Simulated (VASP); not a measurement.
# CuAu: relaxation of cell and atoms with PBE

The system is CuAu.

```
CELL_PARAMETERS angstrom
2.80000 0.00000 0.00000
0.00000 2.80000 0.00000
0.00000 0.00000 3.67000
ATOMIC_POSITIONS crystal
Cu 0.50000 0.50000 0.50000
Au 0.00000 0.00000 0.00000
```

```json
{
  "Program": "VASP 6.6.1",
  "Task": "relaxation of cell and atoms",
  "Functional": "PBE",
  "Potentials or basis": "VASP PAW PBE potentials, release 64 (Cu, Au)",
  "Cutoff": "600 eV",
  "k mesh": "16 × 16 × 12",
  "Occupations": "gaussian, width 0.1 eV",
  "Spin": "no spin polarisation",
  "Dipole correction": "no",
  "Further INCAR settings": "ALGO = Fast; EDIFF = 1e-06; IBRION = 2; EDIFFG = -0.005; NSW = 100; ISIF = 3"
}
```

| Quantity | Value |
| --- | --- |
| Relaxed volume | 15.02 Å³/atom |
| Relaxed cell | a = 2.870 Å, b = 2.870 Å, c = 3.648 Å, α = 90.00°, β = 90.00°, γ = 90.00° |
| Space group after relaxing (to 0.05 Å) | P4/mmm (No. 123) |
| Energy gained by relaxing | 14.3 meV/atom |
| Ionic steps | 32 |
| Pressure after relaxing | 0.0 GPa |
| Band gap on the k mesh | none (metal or under the smearing width) |

Step by step:
```tsv
step	energy change (eV)	largest force (eV/Å)	pressure (GPa)	volume (Å³)
1	0.0000	0.0000	6.74	28.77
2	-0.0040	0.0000	-5.15	31.37
3	-0.0265	0.0000	0.04	30.07
4	-0.0265	0.0000	-0.16	30.09
5	-0.0270	0.0000	-0.54	30.09
6	-0.0282	0.0000	-0.12	30.07
7	-0.0278	0.0000	0.27	30.03
8	-0.0285	0.0000	0.05	30.06
9	-0.0285	0.0000	-0.05	30.06
10	-0.0284	0.0000	-0.23	30.07
11	-0.0285	0.0000	-0.07	30.06
12	-0.0285	0.0000	0.15	30.01
13	-0.0285	0.0000	-0.06	30.05
14	-0.0285	0.0000	-0.25	30.04
15	-0.0285	0.0000	-0.35	30.02
16	-0.0285	0.0000	0.13	30.01
17	-0.0285	0.0000	0.33	30.02
18	-0.0285	0.0000	-0.40	30.02
19	-0.0285	0.0000	-0.04	30.01
20	-0.0285	0.0000	-0.07	30.01
21	-0.0285	0.0000	-0.07	30.01
22	-0.0285	0.0000	0.20	30.00
23	-0.0285	0.0000	0.37	30.01
24	-0.0285	0.0000	-0.13	30.01
25	-0.0285	0.0000	0.11	30.01
26	-0.0285	0.0000	0.33	30.01
27	-0.0285	0.0000	0.33	30.02
28	-0.0285	0.0000	0.42	30.03
29	-0.0285	0.0000	-0.16	30.06
30	-0.0285	0.0000	-0.32	30.06
31	-0.0285	0.0000	-0.37	30.04
32	-0.0285	0.0000	0.02	30.04
```

Final structure:
```yaml
crystal:
  lattice:
    - [2.86957, 0.00000, 0.00000]
    - [0.00000, 2.86957, 0.00000]
    - [0.00000, 0.00000, 3.64783]
  atoms:
    - { symbol: Cu, position: [0.50000, 0.50000, 0.50000] }
    - { symbol: Au, position: [0.00000, 0.00000, 0.00000] }
```

Levels at points of the mesh, in eV from the Fermi level:
```tsv
k point	band 7	band 8	band 9	band 10	band 11	band 12	band 13	band 14	band 15
(0.00, 0.00, 0.00)	-2.70	-2.07	-1.69	-1.49	-1.49	2.55	8.27	9.49	9.49
(0.50, 0.00, 0.00)	-2.91	-2.88	-2.38	-2.18	-0.96	-0.39	9.63	9.63	11.32
(0.50, 0.50, 0.00)	-1.72	-1.68	-1.37	-1.37	0.55	0.55	4.61	6.40	10.22
(0.00, 0.00, 0.50)	-3.10	-2.80	-2.32	-2.32	-2.23	-1.99	13.98	14.13	14.13
(0.50, 0.00, 0.50)	-1.93	-1.75	-1.57	-1.53	-0.93	-0.93	2.45	4.26	15.56
(0.50, 0.50, 0.50)	-3.09	-2.09	-1.80	-1.68	5.07	5.39	5.39	5.64	6.63
```

It took 22 min on 1 thread of Intel(R) Xeon(R) Platinum 8259CL CPU @ 2.50GHz (Skylake/Cascade Lake), with other jobs on the host, peak memory 0.35 GiB.

Spin-orbit coupling is left out, which matters for the levels of Au. Zero-point motion and thermal expansion aren't in these numbers.
